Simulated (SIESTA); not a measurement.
# Ag2Pt3 in SIESTA: further runs, part 2 of 2

SIESTA 5.4.2. Earlier steps stand in the parts before.

**3. Relaxation of the atoms, PW86PBE**

Contents of Ag2Pt3.fdf:

```
SystemName                      Ag2Pt3
SystemLabel                     Ag2Pt3
NumberOfSpecies                 2
NumberOfAtoms                   5
%block ChemicalSpeciesLabel
  1  78 Pt
  2  47 Ag
%endblock ChemicalSpeciesLabel
%include structure.fdf

%block kgrid.MonkhorstPack
   11   0   0  0.0
    0  11   0  0.0
    0   0   1  0.0
%endblock kgrid.MonkhorstPack
%block XC.Mix
  2
  GGA LIBXC-00-GGA_X_PW86 1.0 0.0
  GGA LIBXC-00-GGA_C_PBE 0.0 1.0
%endblock XC.Mix
PAO.BasisSize                   DZDP
PAO.EnergyShift                 0.003 Ry
Mesh.Cutoff                     350 Ry
OccupationFunction              FD
ElectronicTemperature           0.05 eV
Slab.DipoleCorrection           vacuum
MaxSCFIterations                120
SCF.MustConverge                false
SCF.Mixer.Method                Broyden
SCF.Mixer.Weight                0.05
SCF.Mixer.History               5
SCF.DM.Tolerance                5.0e-05
SCF.H.Tolerance                 1.0e-03 eV
SCF.Mix                         density
WriteForces                     true
Charge.Mulliken                 end
MD.TypeOfRun                    CG
MD.Steps                        40
MD.MaxForceTol                  0.04 eV/Ang
MD.MaxDispl                     0.1 Ang
WriteCoorStep                   true
AtomCoorFormatOut               Fractional
%block Geometry.Constraints
  atom [1 2]
%endblock Geometry.Constraints
%block PAO.PolarizationScheme
  Pt non-perturbative
  Ag non-perturbative
%endblock PAO.PolarizationScheme
%block PAO.Basis
  Pt 5
  n=5 0 2
    2.732 0.000
  n=6 0 2
    7.326 0.000
  n=5 1 2
    3.254 0.000
  n=6 1 2
    7.326 0.000
  n=5 2 2
    5.726 0.000
  Ag 5
  n=4 0 2
    2.721 0.000
  n=5 0 2
    7.937 0.000
  n=4 1 2
    3.101 0.000
  n=5 1 2
    7.937 0.000
  n=4 2 2
    5.160 0.000
%endblock PAO.Basis
```

Contents of structure.fdf:

```
LatticeConstant                 1.0 Ang
%block LatticeVectors
     2.7830468050     0.0000000000     0.0000000000
    -1.3915234025     2.4101892331     0.0000000000
     0.0000000000     0.0000000000    24.5902133600
%endblock LatticeVectors
AtomicCoordinatesFormat         Fractional
%block AtomicCoordinatesAndAtomicSpecies
     0.6666666700     0.3333333400     0.3049993870  1  Pt
     0.0000000000     0.0000000000     0.4024996935  2  Ag
     0.6666666700     0.3333333400     0.5000000000  1  Pt
     0.0000000000     0.0000000000     0.5975003065  2  Ag
     0.6666666700     0.3333333400     0.6950006130  1  Pt
%endblock AtomicCoordinatesAndAtomicSpecies
```

Potentials or basis: PseudoDojo 0.4 standard (PBE files), DZDP (energy shift 0.003 Ry; two zetas on semicore shells).

Run with:

```bash
siesta < Ag2Pt3.fdf > Ag2Pt3.out 2>&1
```

Run time: 28 min. Hardware: 1 thread of Arm Neoverse V1, shared host; peak memory 0.29 GiB.

Results (log left out):

```yaml
Free_energy: -19096.2796 eV
Energy_gained_by_relaxing: 11.0 meV/atom
Ionic_steps: 9
Largest_force_after_relaxing: 0.353 eV/Å
Band_gap_on_the_k_mesh: none (metal or under the smearing width)
```

Forces in eV/Å, atoms in the order of the input:
```
Pt   0.000  0.000 -0.347
Ag   0.000  0.000  0.353
Pt   0.000  0.000 -0.012
Ag   0.000  0.000  0.020
Pt   0.000  0.000 -0.018
```

Stress tensor (GPa, compression positive):
```
 3.06 -0.01  0.00
-0.01  3.04  0.00
 0.00  0.00  0.78
```

Step by step:
```
step  energy change (eV)  largest force (eV/Å)
   1              0.0000                0.3828
   2             -0.0230                0.3778
   3             -0.0169                0.4916
   4             -0.0239                0.3963
   5             -0.0470                0.3668
   6             -0.0460                0.3573
   7             -0.0494                0.3621
   8             -0.0474                0.5127
   9             -0.0552                0.3532
```

Final structure:
```yaml
crystal:
  lattice:
    - [2.78305, 0.00000, 0.00000]
    - [-1.39152, 2.41019, 0.00000]
    - [0.00000, 0.00000, 24.59021]
  atoms:
    - { symbol: Pt, position: [0.66667, 0.33333, 0.30500] }
    - { symbol: Ag, position: [0.00000, 0.00000, 0.40250] }
    - { symbol: Pt, position: [0.66667, 0.33333, 0.50432] }
    - { symbol: Ag, position: [0.00001, 0.99999, 0.60581] }
    - { symbol: Pt, position: [0.66666, 0.33334, 0.70618] }
```

Caveat: short orbitals over semicore shells can move pressures by several GPa; the potentials were made for another functional, which shifts forces and pressure; the basis of atomic orbitals isn't converged, which shifts pressures, moduli and gaps. The run has no spin-orbit coupling, so splittings on Pt are missing.

**4. Single point, vdW-DF**

Contents of run.py:

```python
from ase.io import read
from ase.calculators.siesta import Siesta
from ase.units import Ry, GPa

atoms = read("Ag2Pt3.cif")

fdf = {
    'SCFMustConverge': False,
    'PAO.SplitNorm': '0.05',
    'OccupationFunction': 'FD',
    'ElectronicTemperature': '0.05 eV',
    'Slab.DipoleCorrection': 'vacuum',
    'MaxSCFIterations': '120',
    'SCF.Mixer.Method': 'Pulay',
    'SCF.Mixer.Weight': '0.25',
    'SCF.Mixer.History': '8',
    'SCF.DM.Tolerance': '1.0e-04',
    'SCF.H.Tolerance': '1.0e-01 eV',
    'WriteForces': 'true',
    'Charge.Mulliken': 'end',
    'PAO.Basis': ['Ag.2 5', 'n=4 0 1', '  3.076', 'n=5 0 3', '  9.500 0.000 0.000', 'n=4 1 1', '  3.540', 'n=5 1 1', '  9.500', 'n=4 2 3', '  6.292 0.000 0.000'],
}
calc = Siesta(
    label="Ag2Pt3",
    command="siesta < PREFIX.fdf > PREFIX.out",
    pseudo_path="pseudos",
    pseudo_qualifier="",
    xc=('VDW', 'DRSLL'),
    basis_set="TZP",
    mesh_cutoff=800 * Ry,
    energy_shift=0.0005 * Ry,
    kpts=[11, 11, 1],
    spin="non-polarized",
    fdf_arguments=fdf,
)
atoms.calc = calc

print(f"energy = {atoms.get_potential_energy():.6f} eV")
free = atoms.get_potential_energy(force_consistent=True)
print(f"free energy = {free:.6f} eV")
print("forces (eV/A):")
print(atoms.get_forces(apply_constraint=False).round(6))
print("stress (GPa, Voigt order, tension positive):", (atoms.get_stress() / GPa).round(4))
```

Contents of Ag2Pt3.cif:

```cif
data_Ag2Pt3
_cell_length_a 2.78304681
_cell_length_b 2.78304680
_cell_length_c 24.59021336
_cell_angle_alpha 90.00000000
_cell_angle_beta 90.00000000
_cell_angle_gamma 120.00000000
_space_group_name_H-M_alt 'P1'
_space_group_name_Hall 'P 1'
_space_group_IT_number 1
loop_
_space_group_symop_operation_xyz
'x,y,z'
loop_
_atom_site_label
_atom_site_type_symbol
_atom_site_symmetry_multiplicity
_atom_site_Wyckoff_symbol
_atom_site_fract_x
_atom_site_fract_y
_atom_site_fract_z
_atom_site_occupancy
Pt1 Pt 1 a 0.6666666700 0.3333333400 0.3049993870 1
Ag1 Ag 1 a 0.0000000000 0.0000000000 0.4024996935 1
Pt2 Pt 1 a 0.6666666700 0.3333333400 0.5000000000 1
Ag2 Ag 1 a 0.0000000000 0.0000000000 0.5975003065 1
Pt3 Pt 1 a 0.6666666700 0.3333333400 0.6950006130 1
```

Potentials or basis: PseudoDojo 0.5 standard (PBE files), TZP (energy shift 0.0005 Ry; radii capped at 9.5 bohr).

Run with:

```bash
python run.py
```

What it wrote:

```text
Job completed
energy = -19146.898958 eV
free energy = -19146.934919 eV
forces (eV/A):
[[-1.00000e-06  1.00000e-06 -3.93864e-01]
 [ 2.00000e-06 -1.00000e-06 -8.74450e-02]
 [-2.00000e-06  1.00000e-06 -1.00000e-06]
 [ 2.00000e-06 -1.00000e-06  8.74270e-02]
 [-1.00000e-06  1.00000e-06  3.93884e-01]]
stress (GPa, Voigt order, tension positive): [-4.2316 -4.2316 -4.0895 -0.     -0.      0.    ]
```

Ag2Pt3.fdf:

```text
SystemName	Ag2Pt3
SystemLabel	Ag2Pt3

Charge.Mulliken	end
ElectronicTemperature	0.05 eV
MaxSCFIterations	120
OccupationFunction	FD
%block PAO.Basis
Ag.2 5
n=4 0 1
  3.076
n=5 0 3
  9.500 0.000 0.000
n=4 1 1
  3.540
n=5 1 1
  9.500
n=4 2 3
  6.292 0.000 0.000
%endblock PAO.Basis
PAO.SplitNorm	0.05
SCF.DM.Tolerance	1.0e-04
SCF.H.Tolerance	1.0e-01 eV
SCF.Mixer.History	8
SCF.Mixer.Method	Pulay
SCF.Mixer.Weight	0.25
SCFMustConverge	False
Slab.DipoleCorrection	vacuum
WriteForces	true

Spin	non-polarized
XC.functional	VDW
XC.authors	DRSLL

MeshCutoff	10884.554409746897	eV
PAO.EnergyShift	0.006802846506091811	eV

NumberOfSpecies	2
NumberOfAtoms	5
%block ChemicalSpecieslabel
    1 78 Pt.1 Pt.1.psml
    2 47 Ag.2 Ag.2.psml
%endblock ChemicalSpecieslabel

%block PAO.BasisSizes
    Pt.1	TZP
    Ag.2	TZP
%endblock PAO.BasisSizes

LatticeConstant	1.0 Ang
%block LatticeVectors
    2.78304681 0.0 0.0
    -1.3915233999999994 2.41018922872099 0.0
    0.0 0.0 24.59021336
%endblock LatticeVectors
AtomicCoordinatesFormat	Ang
%block AtomicCoordinatesAndAtomicSpecies
    1.3915234066666669 0.8033964256415916 7.5000000009992105 1
    0.0 0.0 9.897553340499604 2
    1.3915234066666669 0.8033964256415916 12.29510668 1
    0.0 0.0 14.692660019500394 2
    1.3915234066666669 0.8033964256415916 17.090213359000792 1
%endblock AtomicCoordinatesAndAtomicSpecies
%block DM.InitSpin
%endblock DM.InitSpin

#KPoint grid
%block kgrid_Monkhorst_Pack
     11       0       0  0.0
     0       11       0  0.0
     0       0       1  0.0
%endblock kgrid_Monkhorst_Pack
```

Ag2Pt3.out:

```text
Version         : 5.4.2

[... 6 lines left out ...]
 NOTE: Please see the manual for full details and compatibility measures.

reinit: Reading from standard input
reinit: Dumping input in INPUT_TMP.53567
************************** Dump of input data file ****************************
SystemName	Ag2Pt3
SystemLabel	Ag2Pt3
Charge.Mulliken	end
ElectronicTemperature	0.05 eV
MaxSCFIterations	120
OccupationFunction	FD
%block PAO.Basis
Ag.2 5
n=4 0 1
  3.076
n=5 0 3
  9.500 0.000 0.000
n=4 1 1
  3.540
n=5 1 1
  9.500
n=4 2 3
[... 907 lines left out ...]
              0.170   0.294   0.919   1.201   1.525   1.201   0.919  -0.495

             -0.551  -0.355  -0.551  -0.495   1.192   1.239   0.623   1.239

              1.192
   3 18.240   2.000  -0.279  -0.262   1.073   1.992   1.991   1.992   0.335
              0.232   0.335   0.879   1.070   1.345   1.070   0.879  -0.606
[... 7 lines left out ...]
             -0.551  -0.355  -0.551  -0.495   1.192   1.239   0.623   1.239

              1.192

Species: Ag.2
Atom  Qatom  Qorb
               4s      5s      5s      5s      4py     4pz     4px     5py
               5pz     5px     4dxy    4dyz    4dz2    4dxz    4dx2-y2 4dxy
               4dyz    4dz2    4dxz    4dx2-y2 4dxy    4dyz    4dz2    4dxz
               4dx2-y2
   2 18.820   1.998  -0.227   0.302   0.236   1.994   1.995   1.994   0.249
              0.231   0.249   1.729   1.822   1.698   1.822   1.729  -0.725

             -0.626  -0.776  -0.626  -0.725   0.953   0.766   1.037   0.766

              0.953
   4 18.820   1.998  -0.227   0.302   0.236   1.994   1.995   1.994   0.249
              0.231   0.249   1.729   1.822   1.698   1.822   1.729  -0.725

             -0.626  -0.776  -0.626  -0.725   0.953   0.766   1.037   0.766

              0.953

mulliken: Qtot =       92.000

Mulliken Atomic Populations:
Atom #   charge [q] valence [e]  Species
     1    -0.060156   18.060156  Pt.1
     2     0.180256   18.819744  Ag.2
     3    -0.240203   18.240203  Pt.1
     4     0.180257   18.819743  Ag.2
     5    -0.060154   18.060154  Pt.1
 Total    -0.000000

siesta: Electric dipole (a.u.)  =    0.000000    0.000000    0.000008
siesta: Electric dipole (Debye) =    0.000000    0.000000    0.000019

Job completed
```

It took 11 min on 1 thread of Arm Neoverse V1, shared host; peak memory 1.3 GiB.

Results:

- Free energy: -19146.9349 eV
- Largest force: 0.394 eV/Å
- Band gap on the k mesh: none (metal or under the smearing width)

Forces in eV/Å, atoms in the order of the input:
```
Pt   0.000  0.000 -0.394
Ag   0.000  0.000 -0.087
Pt   0.000  0.000  0.000
Ag   0.000  0.000  0.087
Pt   0.000  0.000  0.394
```

Caveat: semicore shells carry a single zeta, which can move pressures by several GPa and volumes by a few percent; the potentials were made for another functional, which shifts forces and pressure; the basis of atomic orbitals isn't converged, which shifts pressures, moduli and gaps.

**5. For comparison**

An earlier run on the cell as given: functional PBE; potentials or basis PseudoDojo 0.4 standard (PBE files); basis DZP (energy shift 0.003 Ry; two zetas on semicore shells); grid cutoff 800 Ry; energy shift 0.003 Ry; k mesh 11 × 11 × 1; occupations fermi-dirac, width 0.05 eV; no spin polarisation.

* Largest force: 0.090 eV/Å
* Band gap on the k mesh: none (metal or under the smearing width)
* Hirshfeld charges: Pt -0.04, -0.06; Ag +0.07 e
* Voronoi charges: Pt -0.04, -0.05; Ag +0.06 e
* Work function: 6.05 eV

**6. Overview**

| task | level | potentials or basis | spin | cell | k mesh | optimiser | force tolerance | fixed | mixed quantity | mixer | grid cutoff | energy shift | other keys | gap on the mesh (eV) | largest force (eV/Å) | work function (eV) |
| --- | --- | --- | --- | --- | --- | --- | --- | --- | --- | --- | --- | --- | --- | --- | --- | --- |
| electrostatic potential | optB88-vdW | PseudoDojo 0.4 standard (PBE files, fully relativistic), DZ (energy shift 0.003 Ry; two zetas on semicore shells) | non-collinear, random start, SOC | as given | 8 × 8 × 1 | - | - | - | - | - | 800 Ry | 0.003 Ry | - | none | 0.18 | 6.19 |
| relaxation of the atoms | PW86PBE | PseudoDojo 0.4 standard (PBE files), DZDP (energy shift 0.003 Ry; two zetas on semicore shells) | off | atoms relaxed | 11 × 11 × 1 | CG | 0.04 eV/Å | [0, 1] | density | Broyden | 350 Ry | 0.003 Ry | mix = density; mixer = Broyden; weight = 0.05; history = 5; mesh = 350 | none | 0.35 | - |
| single point | vdW-DF | PseudoDojo 0.5 standard (PBE files), TZP (energy shift 0.0005 Ry; radii capped at 9.5 bohr) | off | as given | 11 × 11 × 1 | - | - | - | - | - | 800 Ry | 0.0005 Ry | dm_tol = 0.0001; h_tol = 0.1; splitnorm = 0.05; shift = 0.0005 | none | 0.39 | - |
| single point | PBE | PseudoDojo 0.4 standard (PBE files), DZP (energy shift 0.003 Ry; two zetas on semicore shells) | off | as given | 11 × 11 × 1 | - | - | - | - | - | 800 Ry | 0.003 Ry | - | none | 0.09 | 6.05 |

Alike in all rows: smearing fermi-dirac 0.05 eV.

Caveats: the basis of atomic orbitals isn't converged, which shifts pressures, moduli and gaps; short orbitals over semicore shells can move pressures by several GPa (some runs); the potentials were made for another functional, which shifts forces and pressure (some runs); the basis has no polarisation orbitals (some runs); with moments that point in different directions the gradient correction is approximate, so stress is left out (some runs); semicore shells carry a single zeta, which can move pressures by several GPa and volumes by a few percent (some runs).

Absolute energies hang on the potentials; compare differences alone.
